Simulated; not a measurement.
# Yb (Fm-3m): settings compared

One crystal, Yb, is run at these levels: BLYP, PBE+U, RPBE+D3(BJ)+U, PBEsol+U; tasks: projected density of states, band structure, optical spectrum, phonons.

All numbers are computed with an electronic-structure code; they aren't measurements. Logs are shortened: lines on timing, memory, paths and dates and some standing lists are left out, and cuts for length are marked.

### Step 1. The structure

Symmetry: Fm-3m, No. 225, cubic system. The conventional cell has a = 5.486 Å, b = 5.486 Å, c = 5.486 Å, α = 90.00°, β = 90.00°, γ = 90.00°. Yb (site symmetry m-3m) is surrounded by 12 Yb at 3.88 Å.

### Step 2. Projected density of states, BLYP, collinear spin, ferromagnetic start

Contents of input.yaml:

```yaml
crystal:
  lattice:
    - [0.0, 2.7431, 2.7431]
    - [2.7431, 0.0, 2.7431]
    - [2.7431, 2.7431, 0.0]
  atoms:
    - { symbol: Yb, position: [0.0, 0.0, 0.0], spin: 1.0 }
hamiltonian:
  xc: blyp
  pseudopotentials: { kind: nc, accuracy: lanthanide_3plus }
magnetization:
  spin_polarized: true
kpoints:
  mp_grid: { grid: [8, 8, 8] }
scf:
  occupations: { method: tetrahedron }
  n_extra_bands: 6
output:
  forces: true
  stress: true
  dos: { projected: true, de: 0.05, nscf_kmesh: { grid: [12, 12, 12] } }
  write_density: true
  write_potential: true
  elf: true
  volumetric_format: npy
```

Potentials or basis: PseudoDojo 3+ lanthanides.

Command:

```sh
> dft run input.yaml --threads 1 --pin off --max-ram 2560MiB --backend cpu --events-out ev --progress --plain --runs-dir out
```

The program printed:

```text
Warning: output.forces, output.stress, relax.cell or npt_langevin: where a Kohn–Sham band that disperses or a degenerate level is filled in part under the method tetrahedron, the forces or the stress that this run publishes need not agree with its energy (scf.occupations.method in the input reference, under Limitations); prefer a smearing scheme for the forces or the stress
Warning: RAYON_NUM_THREADS=1 ignored (pool sized by the plan → 1); use --threads N
scf.n_extra_bands = 6 over 6 filled bands (N_el = 11.0): the run solves 12 bands
Engine: dft, aarch64-unknown-linux-gnu
Pseudopotentials: kind: nc
Pseudopotential: Yb, nc, valence charge 11, recommended cutoff 680.284656 eV (normal), Yb.nc.paw (PseudoDojo's, or run here from an input of PseudoDojo's; its table is named by hamiltonian.pseudopotentials.accuracy)
Functional definition: BLYP
  parameter beta = 0.0042
  parameter a = 0.04918
  parameter b = 0.132
  parameter c = 0.2533
  parameter d = 0.349
  exchange = b88_x(beta = beta)
  correlation = lyp_c(a = a, b = b, c = c, d = d)
Crystal: 1 atoms, lattice volume = 41.281 Å³
Basis set: ecut = 680.284656 eV, 1687 PW (Γ), exchange–correlation on 72×72×72 points (8 copies of the dense FFT grid, shifted against one another)
Bands: 12, of which v1, the nominal top of the filled ones, is band 6 counted from 1 (5 counted from 0)
Symmetry: 48 space group operations
Space group: Fm-3m (ITA 225), of the structure as read, at distance tolerance 3.5e-5 Å
Magnetic group: BNS 225.116 (UNI 1618), of the structure as read, at distance tolerance 3.5e-5 Å
k-points: 29 of 512
Non-local potential: Yb, projectors of the file, l = 0: 2, l = 1: 2, l = 2: 2, l = 3: 2
Initial density: superposition of atomic densities (chi_scale 0.1, normalization cell)
Starting moments: Σ|m| = 1 μB on 1 of 1 site
Initial wavefunctions: pseudopotential atomic-orbital guess
Functional: x = b88, c = lyp
[... 16 lines left out ...]
SCF iter  13: F=—  HF=-1263.751583 eV  |F-HF|=—  |Δ(HF+E_count)|=   5.23e-5  Δρ=2.72e-5 (↑2.72e-5 ↓2.15e-5)  dr2=2.31e-7  dr2_m=1.97e-7  M=0.017 μB ∫|m|=0.017 μB  β_m=0.97  ethr=9.09e-10  ⟨swp⟩=9.8  Hψ=3258  notcnv=0
iter 14 did not close the SCF: its close was put off for a magnetic moment that had not settled (scf_convergence_deferred on its scf_iter line)
SCF iter  14: F=-1263.751594 eV  HF=-1263.751594 eV  |F-HF|=6.59e-8  |Δ(HF+E_count)|=   1.07e-5  Δρ=6.42e-6 (↑6.42e-6 ↓3.96e-6)  dr2=4.17e-9  dr2_m=1.00e-8  M=0.001 μB ∫|m|=0.001 μB  β_m=0.98  ethr=9.09e-10  ⟨swp⟩=5.8  Hψ=4543  notcnv=0
iter 15 did not close the SCF: its close was put off for a magnetic moment that had not settled (scf_convergence_deferred on its scf_iter line)
SCF iter  15: F=-1263.751594 eV  HF=-1263.751594 eV  |F-HF|=2.71e-9  |Δ(HF+E_count)|=   5.28e-7  Δρ=1.47e-6 (↑7.48e-7 ↓1.47e-6)  dr2=6.61e-10  dr2_m=4.27e-10  M=-0.000 μB ∫|m|=0.000 μB  β_m=0.99  ethr=3.79e-11  ⟨swp⟩=5.0  Hψ=3823  notcnv=0
iter 16 did not close the SCF: its close was put off for a magnetic moment that had not settled (scf_convergence_deferred on its scf_iter line)
SCF iter  16: F=-1263.751594 eV  HF=-1263.751594 eV  |F-HF|=3.03e-10  |Δ(HF+E_count)|=   9.15e-8  Δρ=4.14e-7 (↑4.14e-7 ↓2.86e-7)  dr2=1.40e-11  dr2_m=4.55e-11  M=0.000 μB ∫|m|=0.000 μB  β_m=1.00  ethr=6.01e-12  ⟨swp⟩=4.3  Hψ=3663  notcnv=0
SCF iter  17: F=-1263.751594 eV  HF=-1263.751594 eV  |F-HF|=2.73e-12  |Δ(HF+E_count)|=   1.34e-8  Δρ=5.16e-8 (↑3.83e-8 ↓5.16e-8)  dr2=6.47e-13  dr2_m=6.45e-13  M=-0.000 μB ∫|m|=0.000 μB  ethr=1.00e-12  ⟨swp⟩=3.8  Hψ=3432  notcnv=0
WARN: the starting moments were not kept: the SCF closed with an absolute magnetisation of 2.6e-5 μB, where they sum to 1 μB in size (1 site). That is at most 0.1 of that sum. Measured as dr2_m measures the in/out step, that magnetisation stands 3.9e-11 eV from none, at or under the dr2_threshold of 1.0e-7 eV: it is no larger than a step whose dr2_m would equal this threshold. The system may hold no moment; this SCF shows only that its start led to no more than that. To try another start: raise the starting moments (crystal.atoms[].spin, magnetization.per_species, magnetization.initial_magnetization, or on a non-collinear deck that types none of these the spinor_matrix: blocks that start its atoms; where the total moment is fixed, keep their sum and leave initial_magnetization as it is; typed ones take the place of any that the run laid by itself, positive ones on a crystal's lanthanoids without a Hubbard term where scf.initial_density.shell_occupations: [] is typed) or, if the notice of its spin-set hold's release reads "site moments contracting" or "site moments show no strong build", lengthen the hold (scf.mixing.spin_hold: { on: { confirm: 4 } }). Each may lead to a state that holds a moment. A second SCF, from the converged charge density, with the starting moments and any scf.initial_density.shell_occupations laid on it anew, would have followed, and was not run: the deck does not ask for one (magnetization.retry_lost_moments is false, the default). To let it run, set magnetization.retry_lost_moments: true and run the deck again, where that key's refused combinations let it; where memory then withholds it, that run's warning says so.
SCF 1 converged in 17 iterations: F = -1263.751594 eV  dr2 = 6.47e-13
NSCF: frozen V_eff on 72 k-points
this state was not tested for a lower state beside it, because cold or Methfessel-Paxton smearing, or corrected tetrahedra, fill the levels in a way that the test cannot read (fill_not_monotonic; see scf.lower_state_search)
SCF converged after 17 iterations
Magnetization: -0.0000 μB (5.5000 up, 5.5000 down)
Absolute magnetization: 0.0000 μB (∫|ρ↑−ρ↓|)
Spin contamination: 0.0000 ħ² per cell (⟨S²⟩ above its minimum at these occupations)
Per-site moments (μB) at R_I (Å): [(-1.464249277322984e-5, 1.6002233044650755)]
Free energy (F): -1263.751594 eV
Harris-Foulkes:  -1263.751594 eV  (|F-HF|=2.73e-12)
Internal energy: -1263.751385 eV  (E = F + TS)
E sigma→0 (E₀):  -1263.751594 eV
Entropy (-TS):   -0.000209 eV (-0.209 meV/atom)
Fermi energy:    7.213019 eV
--- Per-component energies (eV) ---
  E_band       = -198.062579
  E_kinetic    = 312.953168
  E_local      = -734.795345  (includes V_loc(G=0)·N_el)
  E_nonlocal   = -29.613987
  E_hartree    = 229.708449
  E_xc         = -313.952650
  E_vxc        = -206.023316  (∫ρ·V_xc dr)
  E_ewald      = -728.051019
  E_smearing   = -0.000209  (= −TS)
  E_closure    = 0.000000  (closes the sum)
  Σ components = -1263.751594   (vs F -1263.751594, Δ=0.00e0)
--- Forces (eV/Å), atoms counted from 1 ---
  atom   1  Yb    -0.00000000    -0.00000000     0.00000000
  max |Σ_I F_I| component: 2.96e-31 eV/Å
--- Stress (GPa, compression-positive) ---
       -7.607823      -0.000000       0.000000
       -0.000000      -7.607823       0.000000
        0.000000      -0.000000      -7.607823
  P = ⅓ Tr σ = -7.6078 GPa (-76.078 kbar)
--- Band table (eV; the first three rows and the last of 58) ---
  k-point 0 ↑: bands = ["-48.1977", "-19.7626", "-19.7626", "-19.7626", "2.1951", "8.8168", "8.8168", "8.8168", "10.3225", "10.3225", "16.0645", "18.4299"]
  k-point 1 ↑: bands = ["-48.1968", "-19.7856", "-19.7658", "-19.7658", "2.5006", "8.5184", "8.9425", "8.9425", "10.2198", "10.2198", "16.6640", "17.0252"]
  k-point 2 ↑: bands = ["-48.1946", "-19.8404", "-19.7737", "-19.7737", "3.3476", "7.9237", "9.0200", "9.0200", "10.3455", "10.3455", "15.0307", "17.2189"]
  k-point 28 ↓: bands = ["-48.1895", "-19.8651", "-19.8651", "-19.8218", "6.8374", "7.3732", "7.3732", "8.8000", "11.7320", "11.8868", "12.9764", "12.9764"]
```

rho_z.tsv:

```text
# z_ang	rho[e/angstrom^3]	rho_spin[e/angstrom^3]
# format = dft-planar-average/11
# lattice	0.000000000	2.743100000	2.743100000
# lattice	2.743100000	0.000000000	2.743100000
# lattice	2.743100000	2.743100000	0.000000000
# sites	1
# site	70	0.000000000	0.000000000	0.000000000
0.000000	5.827721e-1	-8.068357e-7
0.107759	5.798120e-1	-8.018663e-7
0.215518	5.693798e-1	-7.886965e-7
0.323277	5.471879e-1	-7.710114e-7
0.431037	5.080672e-1	-7.515740e-7
0.538796	4.498762e-1	-7.311257e-7
0.646555	3.771511e-1	-7.098361e-7
0.754314	3.005437e-1	-6.890414e-7
0.862073	2.315875e-1	-6.711284e-7
0.969832	1.772640e-1	-6.580517e-7
1.077591	1.385685e-1	-6.503247e-7
1.185351	1.127238e-1	-6.472118e-7
1.293110	9.602620e-2	-6.474687e-7
1.400869	8.540279e-2	-6.498729e-7
1.508628	7.871884e-2	-6.533853e-7
1.616387	7.457888e-2	-6.571345e-7
1.724146	7.210345e-2	-6.603926e-7
1.831905	7.078235e-2	-6.625912e-7
1.939665	7.036602e-2	-6.633659e-7
2.047424	7.078235e-2	-6.625912e-7
2.155183	7.210345e-2	-6.603926e-7
2.262942	7.457888e-2	-6.571345e-7
2.370701	7.871884e-2	-6.533853e-7
2.478460	8.540279e-2	-6.498729e-7
2.586219	9.602620e-2	-6.474687e-7
2.693979	1.127238e-1	-6.472118e-7
2.801738	1.385685e-1	-6.503247e-7
2.909497	1.772640e-1	-6.580517e-7
3.017256	2.315875e-1	-6.711284e-7
3.125015	3.005437e-1	-6.890414e-7
3.232774	3.771511e-1	-7.098361e-7
3.340533	4.498762e-1	-7.311257e-7
3.448293	5.080672e-1	-7.515740e-7
3.556052	5.471879e-1	-7.710114e-7
3.663811	5.693798e-1	-7.886965e-7
3.771570	5.798120e-1	-8.018663e-7
```

Wall time 12 s (1 thread of Arm Neoverse V1, shared host); peak memory 0.33 GiB.

What came out:

```yaml
Free_energy: -1263.7516 eV
Pressure: -7.6 GPa
Band_gap_on_the_k_mesh: none (metal or under the smearing width)
Net_moment: 0.00 μB per cell
Absolute_moment: 0.00 μB per cell
Density_of_states_at_the_Fermi_level: 2.59 states/eV per cell
```

Levels at points of the mesh, in eV from the Fermi level:
Spin up:
| k point | band 1 | band 2 | band 3 | band 4 | band 5 | band 6 | band 7 | band 8 | band 9 | band 10 |
| --- | --- | --- | --- | --- | --- | --- | --- | --- | --- | --- |
| (0.00, 0.00, 0.00) | -55.41 | -26.98 | -26.98 | -26.98 | -5.02 | 1.60 | 1.60 | 1.60 | 3.11 | 3.11 |
| (0.00, 0.00, -0.50) | -55.40 | -27.13 | -27.00 | -27.00 | -2.14 | 0.02 | 1.50 | 1.50 | 4.21 | 4.21 |
| (0.00, -0.50, -0.50) | -55.40 | -27.12 | -27.03 | -27.03 | -1.36 | -0.42 | 1.10 | 4.21 | 4.52 | 4.52 |
Spin down:
```
             k point  band 3  band 4  band 5  band 6  band 7  band 8
  (0.00, 0.00, 0.00)  -26.98  -26.98   -5.02    1.60    1.60    1.60
 (0.00, 0.00, -0.50)  -27.00  -27.00   -2.14    0.02    1.50    1.50
(0.00, -0.50, -0.50)  -27.03  -27.03   -1.36   -0.42    1.10    4.21
```

States per cell in windows of 1 eV (zero at the Fermi level; states under -8 eV left out):
| from (eV) | up | down | Yb 5d down | Yb 5d up | Yb 6s up | Yb 6s down |
| --- | --- | --- | --- | --- | --- | --- |
| -8.0 | 0.00 | 0.00 | 0.00 | 0.00 | 0.00 | 0.00 |
| -7.0 | 0.00 | 0.00 | 0.00 | 0.00 | 0.00 | 0.00 |
| -6.0 | 0.00 | 0.00 | 0.00 | 0.00 | 0.00 | 0.00 |
| -5.0 | 0.07 | 0.07 | 0.00 | 0.00 | 0.07 | 0.07 |
| -4.0 | 0.15 | 0.15 | 0.02 | 0.02 | 0.12 | 0.12 |
| -3.0 | 0.27 | 0.27 | 0.10 | 0.10 | 0.16 | 0.16 |
| -2.0 | 0.38 | 0.38 | 0.25 | 0.25 | 0.12 | 0.12 |
| -1.0 | 0.71 | 0.71 | 0.62 | 0.62 | 0.03 | 0.03 |
| 0.0 | 1.01 | 1.01 | 0.89 | 0.89 | 0.04 | 0.04 |
| 1.0 | 0.74 | 0.74 | 0.72 | 0.72 | 0.01 | 0.01 |
| 2.0 | 0.85 | 0.85 | 0.79 | 0.79 | 0.03 | 0.03 |
| 3.0 | 1.00 | 1.00 | 0.83 | 0.83 | 0.10 | 0.10 |
| 4.0 | 0.97 | 0.97 | 0.63 | 0.63 | 0.23 | 0.23 |
| 5.0 | 0.49 | 0.49 | 0.08 | 0.08 | 0.06 | 0.06 |
| 6.0 | 0.31 | 0.31 | 0.02 | 0.02 | 0.01 | 0.01 |
| 7.0 | 0.31 | 0.31 | 0.01 | 0.01 | 0.00 | 0.00 |

Caveat: the potentials were made for another functional, which shifts forces and pressure; the pressure holds a Pulay correction of +0.3 GPa for the finite cutoff; spin-orbit coupling is left out, which moves the levels of the heavy elements; the 4f electrons are frozen in the core as for a trivalent ion, so they carry no moment and show no levels, and Eu and Yb are often divalent; with tetrahedron occupations forces and stress needn't match the slope of the energy; the starting moments weren't kept.

### Step 3. Band structure, BLYP, collinear spin, ferromagnetic start (volume scaled by 1.15)

Contents of input.yaml:

```yaml
crystal:
  lattice:
    - [0.0, 2.8739172133, 2.8739172133]
    - [2.8739172133, 0.0, 2.8739172133]
    - [2.8739172133, 2.8739172133, 0.0]
  atoms:
    - { symbol: Yb, position: [0.0, 0.0, 0.0], spin: 1.0 }
hamiltonian:
  xc: blyp
  pseudopotentials: { kind: paw, source: jth }
magnetization:
  spin_polarized: true
kpoints:
  mp_grid: { grid: [8, 8, 8] }
  band_path:
    path:
      - [[0.0, 0.0, 0.0], [0.5, 0.0, 0.5], [0.5, 0.25, 0.75], [0.375, 0.375, 0.75], [0.0, 0.0, 0.0], [0.5, 0.5, 0.5], [0.625, 0.25, 0.625], [0.5, 0.25, 0.75], [0.5, 0.5, 0.5], [0.375, 0.375, 0.75]]
      - [[0.625, 0.25, 0.625], [0.5, 0.0, 0.5]]
    npoints: 14
scf:
  occupations: { method: methfessel_paxton, width: 0.1 }
  n_extra_bands: 6
output:
  forces: true
  stress: true
  eigenvalues: true
  fatbands: false
```

Potentials or basis: JTH PAW.

Command:

```sh
> dft run input.yaml --threads 1 --pin off --max-ram 2560MiB --backend cpu --events-out ev --progress --plain --runs-dir out
```

Wall time 24 s (1 thread of Arm Neoverse V1, shared host); peak memory 0.48 GiB.

Results (log left out):

* Free energy: -13779.3937 eV
* Pressure: -2.9 GPa
* Band gap on the k mesh: none (metal or under the smearing width)
* Net moment: 0.00 μB per cell
* Absolute moment: 0.00 μB per cell

Levels at the corners of the path, in eV from the Fermi level:
Spin up:
| point | band 8 | band 9 | band 10 | band 11 | band 12 | band 13 | band 14 | band 15 | band 16 | band 17 |
| --- | --- | --- | --- | --- | --- | --- | --- | --- | --- | --- |
| Γ | -0.33 | -0.33 | -0.27 | -0.27 | -0.27 | 2.26 | 2.26 | 2.26 | 3.75 | 3.75 |
| X | -0.33 | -0.33 | -0.29 | -0.28 | -0.28 | 0.24 | 1.13 | 4.71 | 4.85 | 5.18 |
| W | -0.33 | -0.31 | -0.31 | -0.29 | 0.10 | 0.60 | 0.60 | 1.70 | 4.83 | 5.18 |
| K | -0.33 | -0.33 | -0.29 | -0.28 | -0.11 | 0.06 | 0.86 | 3.29 | 3.49 | 4.70 |
| Γ | -0.33 | -0.33 | -0.27 | -0.27 | -0.27 | 2.26 | 2.26 | 2.26 | 3.75 | 3.75 |
| L | -0.34 | -0.34 | -0.27 | -0.27 | -0.27 | 0.12 | 2.11 | 2.11 | 4.85 | 4.85 |
| U | -0.33 | -0.33 | -0.29 | -0.28 | -0.11 | 0.06 | 0.86 | 3.29 | 3.49 | 4.70 |
| W | -0.33 | -0.31 | -0.31 | -0.29 | 0.10 | 0.60 | 0.60 | 1.70 | 4.83 | 5.18 |
| L | -0.34 | -0.34 | -0.27 | -0.27 | -0.27 | 0.12 | 2.11 | 2.11 | 4.85 | 4.85 |
| K | -0.33 | -0.33 | -0.29 | -0.28 | -0.11 | 0.06 | 0.86 | 3.29 | 3.49 | 4.70 |
| U | -0.33 | -0.33 | -0.29 | -0.28 | -0.11 | 0.06 | 0.86 | 3.29 | 3.49 | 4.70 |
| X | -0.33 | -0.33 | -0.29 | -0.28 | -0.28 | 0.24 | 1.13 | 4.71 | 4.85 | 5.18 |
Spin down:
| point | band 10 | band 11 | band 12 | band 13 | band 14 | band 15 |
| --- | --- | --- | --- | --- | --- | --- |
| Γ | -0.27 | -0.27 | -0.27 | 2.26 | 2.26 | 2.26 |
| X | -0.29 | -0.28 | -0.28 | 0.24 | 1.13 | 4.71 |
| W | -0.31 | -0.29 | 0.10 | 0.60 | 0.60 | 1.70 |
| K | -0.29 | -0.28 | -0.11 | 0.06 | 0.86 | 3.29 |
| Γ | -0.27 | -0.27 | -0.27 | 2.26 | 2.26 | 2.26 |
| L | -0.27 | -0.27 | -0.27 | 0.12 | 2.11 | 2.11 |
| U | -0.29 | -0.28 | -0.11 | 0.06 | 0.86 | 3.29 |
| W | -0.31 | -0.29 | 0.10 | 0.60 | 0.60 | 1.70 |
| L | -0.27 | -0.27 | -0.27 | 0.12 | 2.11 | 2.11 |
| K | -0.29 | -0.28 | -0.11 | 0.06 | 0.86 | 3.29 |
| U | -0.29 | -0.28 | -0.11 | 0.06 | 0.86 | 3.29 |
| X | -0.29 | -0.28 | -0.28 | 0.24 | 1.13 | 4.71 |

Caveat: spin-orbit coupling is left out, which moves the levels of the heavy elements; the starting moments weren't kept. The state reached can hang on the start; a lower one may exist.

(Continued in part 2 of 2.)
